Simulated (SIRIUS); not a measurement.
**LiBr under changes of volume**

One of the cells (21.228 Å³/atom); the others are scaled copies at fixed shape and fractional positions:

```
Br Li
1.0
     0.00000    2.76887    2.76887
     2.76887    0.00000    2.76887
     2.76887    2.76887    0.00000
Br Li
1 1
Direct
  0.50000 0.50000 0.50000
  0.00000 0.00000 0.00000
```

| Quantity | Value |
| --- | --- |
| Program | SIRIUS 7.10.0 |
| Functional | PBEsol |
| Potentials or basis | PseudoDojo 0.4.1 PBEsol standard (scalar relativistic) |
| Cutoff | 1030 eV |
| Density cutoff | 4119 eV |
| k mesh | 8 × 8 × 8 |
| Occupations | fermi-dirac, width 0.05 eV |
| Spin | no spin polarisation |

```tsv
volume (Å³/atom)	energy over the lowest point (meV/atom)	pressure (GPa)	gap on the mesh (eV)
19.563	?	?	?
19.979	0.00	-0.3	4.94
20.395	1.42	-0.8	4.85
21.228	8.12	-1.7	4.68
21.644	13.13	-2.1	4.60
22.060	19.10	-2.5	4.53
```

Task: What does the run at 19.563 Å³/atom give?

Result: Energy over the lowest point 0.08 meV/atom; pressure 0.3 GPa; gap on the mesh 5.04 eV.

Worked out: A Birch-Murnaghan fit of order 3 (a polynomial in V^(-2/3)) to the other rows has its minimum at 19.79 Å³/atom, just outside them, with B0 = V·E''(V) = 29 GPa and B' = 4.2. It gives 0.06 meV/atom at 19.563 Å³/atom, against the run's 0.08, and -dE/dV = 0.3 GPa, against 0.3. A straight line through the other rows of the gap, of slope -4.16 eV per unit of ln V, extrapolates to 5.02 eV, against the run's 5.04.

Energies are extrapolated to zero smearing.

A mesh can miss the band edges. Spin-orbit coupling on Br is left out.

Timing: 6 timed runs behind this (PBEsol single point; inputs of 2 atoms) took 25 to 26 s of wall time each (median 25 s), on one thread of Arm Neoverse V1. The hosts were shared with other jobs, which can slow a run.
